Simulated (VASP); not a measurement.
ScF3, 4 atoms in the cell. The structure is cubic, space group Pm-3m (No. 221). The conventional cell has a = 4.012 Å, b = 4.012 Å, c = 4.012 Å, α = 90.00°, β = 90.00°, γ = 90.00°. Sc (site symmetry m-3m) has 6 F at 2.01 Å as nearest neighbours. F (site symmetry 4/mmm) has 2 Sc at 2.01 Å as nearest neighbours. 

```yaml
Program: VASP 6.6.1
Task: band structure
Functional: B3LYP
Potentials_or_basis: VASP PAW PBE potentials, release 64 (Sc_sv, F)
Cutoff: 520 eV
k_mesh: 4 × 4 × 4
Occupations: fermi-dirac, width 0.05 eV
Spin: no spin polarisation
Grid_for_exact_exchange_PRECFOCK: Normal
Exchange_at_q_=_0: default
Further_INCAR_settings: ALGO = Normal; EDIFF = 1e-06
```

Potentials or basis: VASP PAW PBE potentials, release 64 (Sc_sv, F).

Command:

```sh
$ cat potpaw_PBE.64/Sc_sv/POTCAR potpaw_PBE.64/F/POTCAR > POTCAR
$ cp INCAR.step1 INCAR
$ mpirun -np 1 vasp_std > vasp.out
$ cp INCAR.step2 INCAR
$ mpirun -np 1 vasp_std > vasp.out
```

Hardware: 1 thread of Intel(R) Xeon(R) 6975P-C (Granite Rapids), with other jobs on the host.

Q: How long does it take, and how much memory?

A: Wall time 38 min on 1 thread of Intel(R) Xeon(R) 6975P-C (Granite Rapids), with other jobs on the host, peak memory 0.19 GiB. Counts: scf iterations 55, k points 10.
